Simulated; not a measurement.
The system is NbCo2.

```
CELL_PARAMETERS angstrom
0.00000 3.38700 3.38700
3.38700 0.00000 3.38700
3.38700 3.38700 0.00000
ATOMIC_POSITIONS crystal
Nb 0.75000 0.75000 0.75000
Nb 0.50000 0.50000 0.50000
Co 0.12500 0.62500 0.12500
Co 0.12500 0.12500 0.62500
Co 0.62500 0.12500 0.12500
Co 0.12500 0.12500 0.12500
```

A run of the program on this cell left the log below. Logs are shortened: lines on timing, memory, paths and dates and some standing lists are left out, and cuts for length are marked.

```text
Warning: RAYON_NUM_THREADS=2 ignored (pool sized by the plan → 2); use --threads N
Engine: dft, aarch64-unknown-linux-gnu
Pseudopotentials: kind: paw
Pseudopotential: Nb, paw, valence charge 13, recommended cutoff 420 eV (normal), Nb.paw
Pseudopotential: Co, paw, valence charge 17, recommended cutoff 420 eV (normal), Co.paw
Functional definition: revPBE
  parameter kappa = 1.245
  parameter beta = 0.06672455060314922
  exchange = pbe_x(kappa = kappa, mu = beta*pi^2/3)
  correlation = pbe_c(beta = beta)
Crystal: 6 atoms, lattice volume = 77.710 Å³
Basis set: ecut = 420 eV, 1471 PW (Γ), exchange–correlation on 72×72×72 points (8 copies of the dense FFT grid, shifted against one another)
[... 116 lines left out ...]
--- Stress (GPa, compression-positive) ---
       -0.020737       0.000000       0.000000
        0.000000      -0.020737       0.000000
        0.000000       0.000000      -0.020737
  P = ⅓ Tr σ = -0.0207 GPa (-0.207 kbar)
--- Band table (eV; the first three rows and the last of 40) ---
  k-point 0 ↑: bands = ["-76.2011", "-76.1409", "-76.1409", "-76.1409", "-39.7346", "-39.4824", "-39.4824", "-39.4824", "-39.3846", "-39.3846", "-39.2660", "-39.2660", "-39.2660", "-39.2442", "-39.2442", "-39.2442", "-35.9641", "-35.8050", "-12.1494", "-12.1494", "-12.1494", "-11.7685", "-11.7685", "-11.7685", "10.9780", "14.4339", "14.9060", "14.9060", "14.9060", "16.0393", "16.0393", "16.0393", "16.2361", "16.2361", "16.7527", "16.7527", "17.9571", "17.9571", "17.9571", "17.9979", "17.9979", "17.9979", "18.2011", "18.2011", "18.3034", "18.3034", "18.3034", "19.6317", "19.6317", "19.6317", "19.8015", "19.8015", "19.8015", "20.1893", "22.3502", "22.3502", "26.5292", "26.5292", "26.5292", "26.9738", "27.7284", "27.7284"]
  k-point 1 ↑: bands = ["-76.1989", "-76.1431", "-76.1409", "-76.1409", "-39.7218", "-39.4813", "-39.4770", "-39.4770", "-39.3816", "-39.3816", "-39.2808", "-39.2691", "-39.2691", "-39.2496", "-39.2496", "-39.2442", "-35.9577", "-35.8109", "-12.1573", "-12.1573", "-12.1470", "-11.7730", "-11.7601", "-11.7601", "11.2235", "14.5026", "14.8977", "14.8977", "14.9864", "15.8291", "16.0177", "16.0177", "16.2782", "16.2782", "16.8922", "16.8922", "17.5667", "17.6604", "17.6604", "18.0288", "18.0288", "18.0545", "18.2458", "18.2458", "18.2917", "18.4925", "18.4925", "18.9608", "19.5735", "19.5735", "19.6316", "19.8284", "19.8284", "21.0538", "22.2566", "22.2566", "25.0684", "26.1716", "26.1716", "27.3490", "27.9168", "27.9168"]
  k-point 2 ↑: bands = ["-76.1932", "-76.1489", "-76.1410", "-76.1410", "-39.6900", "-39.4769", "-39.4647", "-39.4647", "-39.3708", "-39.3708", "-39.3189", "-39.2859", "-39.2859", "-39.2562", "-39.2562", "-39.2442", "-35.9415", "-35.8262", "-12.1738", "-12.1738", "-12.1455", "-11.7789", "-11.7426", "-11.7426", "11.9105", "14.4993", "14.9148", "14.9148", "15.2399", "15.3965", "16.0865", "16.0865", "16.3779", "16.3779", "16.8666", "16.8666", "16.9335", "17.3488", "17.3488", "17.6059", "18.1114", "18.1114", "18.2656", "18.3017", "18.3017", "18.6283", "18.8782", "18.8782", "19.2346", "19.2346", "19.6315", "20.0128", "20.0128", "21.6892", "22.1353", "22.1353", "23.3053", "25.2228", "25.2228", "28.0192", "28.0192", "28.1681"]
  k-point 19 ↓: bands = ["-75.8023", "-75.7939", "-75.7677", "-75.7677", "-39.2064", "-39.1592", "-39.0516", "-39.0464", "-39.0177", "-39.0000", "-38.9749", "-38.9662", "-38.9277", "-38.9272", "-38.9265", "-38.9003", "-35.9187", "-35.8976", "-12.2711", "-12.2528", "-12.0311", "-11.9503", "-11.7233", "-11.7089", "13.7677", "14.1548", "14.9055", "15.1680", "15.6270", "15.9929", "16.2071", "16.3027", "16.4870", "16.5541", "16.6719", "16.7121", "17.1014", "17.1422", "17.2498", "17.4884", "17.5202", "17.7489", "18.2304", "18.2699", "18.8936", "19.0586", "19.3316", "19.3515", "19.6870", "19.7741", "20.0935", "20.3272", "20.9256", "21.4292", "21.5323", "22.0259", "22.1522", "22.1558", "25.2659", "26.8343", "29.1416", "29.1850"]
--- Relaxed structure (2 steps of the walk, 2 accepted, 1 SCFs on fresh bases) ---
  F+E_penalty+E_count = -29633.80860604 eV   max|allowed force component| = 4.857e-17 eV/Å   (the final SCF, on the basis selected at the relaxed cell)
  cell:  # Å, volume = 77.3646 Å³
    - [1.1544202262029069e-35, 3.3819785590530707, 3.3819785590530707]
    - [3.3819785590530707, 2.7492119611082165e-35, 3.3819785590530707]
    - [3.3819785590530707, 3.3819785590530707, 2.4705588030592387e-35]
  atoms:
    - { symbol: Nb, position: [0.7499999999999999, 0.7499999999999999, 0.7499999999999999] }
    - { symbol: Nb, position: [0.5, 0.5, 0.5] }
    - { symbol: Co, position: [0.125, 0.6249999999999999, 0.125] }
    - { symbol: Co, position: [0.125, 0.125, 0.6249999999999999] }
    - { symbol: Co, position: [0.6249999999999999, 0.125, 0.125] }
    - { symbol: Co, position: [0.125, 0.125, 0.125] }
```

**Question.** What input gives this log?

**Answer.** Relaxation of cell and atoms with revPBE, collinear spin, ferromagnetic start. The files as run (others can give the same):

input.yaml
```yaml
crystal:
  lattice:
    - [0.0, 3.387, 3.387]
    - [3.387, 0.0, 3.387]
    - [3.387, 3.387, 0.0]
  atoms:
    - { symbol: Nb, position: [0.75, 0.75, 0.75] }
    - { symbol: Nb, position: [0.5, 0.5, 0.5] }
    - { symbol: Co, position: [0.125, 0.625, 0.125], spin: 2.0 }
    - { symbol: Co, position: [0.125, 0.125, 0.625], spin: 2.0 }
    - { symbol: Co, position: [0.625, 0.125, 0.125], spin: 2.0 }
    - { symbol: Co, position: [0.125, 0.125, 0.125], spin: 2.0 }
hamiltonian:
  xc: revpbe
  pseudopotentials: { kind: paw }
magnetization:
  spin_polarized: true
kpoints:
  mp_grid: { grid: [7, 7, 7] }
scf:
  occupations: { method: fermi_dirac, width: 0.05 }
output:
  forces: true
  stress: true
  eigenvalues: true
relax:
  f_tol: 0.01
  max_steps: 40
  cell: { stress_tol: 0.05 }
```

Potentials or basis: built-in PAW.
Command:
```sh
$ dft run input.yaml --threads 2 --pin off --max-ram 5632MiB --backend cpu --events-out ev --progress --plain --runs-dir out
```

Caveat: the plane-wave basis is chosen anew once the cell has moved, so the energies of steps on either side of that aren't comparable; the PAW data sets come from PBE, with cores solved anew for the run's functional, which leaves a small shift of forces and pressure.

The revPBE cell relaxation behind this (6 atoms in its input) took 27 s of wall time on 2 threads of Arm Neoverse V2, with a peak memory of 0.5 GiB. The host was shared, so the time is rough. The program was a development build.
